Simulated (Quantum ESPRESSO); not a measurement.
## VO2 under changes of volume

One of the cells (12.336 Å³/atom); the others are scaled copies at fixed shape and fractional positions:

```
CELL_PARAMETERS angstrom
2.51207 -1.53360 0.00000
2.51207 1.53360 0.00000
-1.55291 0.00000 4.80323
ATOMIC_POSITIONS crystal
V 0.00000 0.00000 0.00000
O 0.26167 0.26167 0.79892
O 0.73833 0.73833 0.20108
```

The cell comes from a database or a generator and needn't be the stable form of this composition.

* Program: Quantum ESPRESSO 7.5
* Functional: LDA
* Potentials or basis: GBRV 1.5 LDA
* Cutoff: 612 eV
* Density cutoff: 4898 eV
* k mesh: 8 × 8 × 5
* Occupations: fermi-dirac, width 0.05 eV
* Spin: collinear spin, ferromagnetic start
* Starting moments: [2.0, 0.0, 0.0] μB

```tsv
volume (Å³/atom)	energy over the lowest point (meV/atom)	pressure (GPa)
11.596	0.00	-7.8
11.843	14.80	-11.6
12.090	35.10	-15.0
12.336	60.35	-18.0
12.583	?	?
12.830	123.41	-23.0
13.077	160.30	-25.1
```

Problem. What does the run at 12.583 Å³/atom give?

Solution. Energy over the lowest point 89.95 meV/atom; pressure -20.6 GPa.

Worked out: A Birch-Murnaghan fit of order 3 (a polynomial in V^(-2/3)) to the other rows has no minimum within the range. It gives 89.95 meV/atom at 12.583 Å³/atom, against the run's 89.95, and -dE/dV = -20.5 GPa, against -20.6.

Energies are extrapolated to zero smearing.

Timing: 7 timed runs behind this (LDA single point; inputs of 3 atoms) took 46 to 57 s of wall time each (median 54 s), on 2 MPI ranks of Arm Neoverse V1. Launch command: `OMP_NUM_THREADS=1 mpirun -n 2 pw.x -nk 2 -in pw.in > pw.out`. The hosts were shared, so the times are rough.
